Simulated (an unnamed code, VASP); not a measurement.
**LiH in VASP and in the unnamed code**

```xyz
2
Lattice="0.0000 2.0043 2.0043 2.0043 0.0000 2.0043 2.0043 2.0043 0.0000" Properties=species:S:1:pos:R:3 pbc="T T T"
Li    0.0000    0.0000    0.0000
H     2.0043    2.0043    2.0043
```

Alike in both runs: functional PBE; k mesh 10 × 10 × 10; occupations gaussian, width 0.02 eV; no spin polarisation.

The unnamed code relaxed the structure, and its values are those at the end. VASP's run is a single point on that final structure, the one shown.

|  | VASP | unnamed code |
| --- | --- | --- |
| version | VASP 6.6.1 | unnamed code |
| potentials or method | VASP PAW PBE potentials, release 64 (Li_sv, H) | scalar-relativistic, plane waves, PAW |
| plane-wave cutoff (eV) | 520 | 420 |
| valence electrons in the cell | 4 | 4 |

```tsv
	VASP	unnamed code	unnamed code less VASP
gap on the k mesh at the Fermi level (eV)	2.98	2.99	+0.006
least direct gap on the mesh (eV)	2.98	2.99	+0.006
```

 A k mesh can miss the band edges.
